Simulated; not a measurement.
# SnS2 (Berndtite-2T): the cost of one run

Program: an electronic-structure code. PAW datasets, plane waves. Computed at 0 K without zero-point motion; spin polarisation is off.

## (1) The cell

The unstrained cell was relaxed with r2SCAN+rVV10; in each strained cell the atoms were relaxed again with r2SCAN+rVV10. Names of k-points are those of the unstrained zone, where strain can split equivalent points. First state: +3.5 % strain along y alone.

The symmetry is C2/m (No. 12, monoclinic); conventional cell a = 6.561 Å, b = 3.661 Å, c = 5.962 Å, β = 90.0°, 23.86 Å³ an atom. Near Sn stand 6 S at 2.57–2.62 Å; near S stand 3 Sn at 2.57–2.62 Å.

Structure file:

```cif
data_structure
_symmetry_space_group_name_H-M 'C2/m'
_symmetry_Int_Tables_number 12
_cell_length_a 6.5606
_cell_length_b 3.6608
_cell_length_c 5.9618
_cell_angle_alpha 90.000
_cell_angle_beta 90.000
_cell_angle_gamma 90.000
_cell_volume 143.18
loop_
_atom_site_label
_atom_site_type_symbol
_atom_site_symmetry_multiplicity
_atom_site_Wyckoff_symbol
_atom_site_fract_x
_atom_site_fract_y
_atom_site_fract_z
_atom_site_occupancy
Sn1 Sn 2 a 0.00000 0.00000 0.00000 1
S1 S 4 i 0.33354 0.00000 0.24226 1
```

## (2) +3.5 % strain along y alone: PBE

File input.yaml:

```yaml
crystal:
  lattice:
    - [3.6607574624, 0.0, 0.0]
    - [-1.8303787312, 3.2803186804, 0.0]
    - [0.0, 0.0, 5.9618049176]
  atoms:
    - { symbol: Sn, position: [0.0, 0.0, 0.0] }
    - { symbol: S, position: [0.333539121, 0.667078242, 0.2422611931] }
    - { symbol: S, position: [0.666460879, 0.332921758, 0.7577388069] }
kpoints:
  mp_grid: { grid: [12, 12, 4] }
  band_path:
    path:
      - [0.0, 0.0, 0.0]
      - [0.5, 0.0, 0.0]
      - [0.3333333333, 0.3333333333, 0.0]
      - [0.0, 0.0, 0.5]
      - [0.5, 0.0, 0.5]
      - [0.3333333333, 0.3333333333, 0.5]
      - [0.0, -0.5, 0.25]
      - [-0.463542, 0.002604, 0.291667]
    npoints: 1
hamiltonian:
  xc: pbe
scf:
  occupations: { method: fermi_dirac, width: 0.02 }
  n_extra_bands: 4
output:
  forces: true
  stress: true
  eigenvalues: true
```

Launch:

```bash
dft run input.yaml --threads 4 --pin off --max-ram 5529MiB --backend cpu --events-out ev --progress --plain --runs-dir out
```

What time and memory should one allow on 4 threads of Arm Neoverse V1, shared host?

About 3.2 s, with a peak of 0.46 GiB.
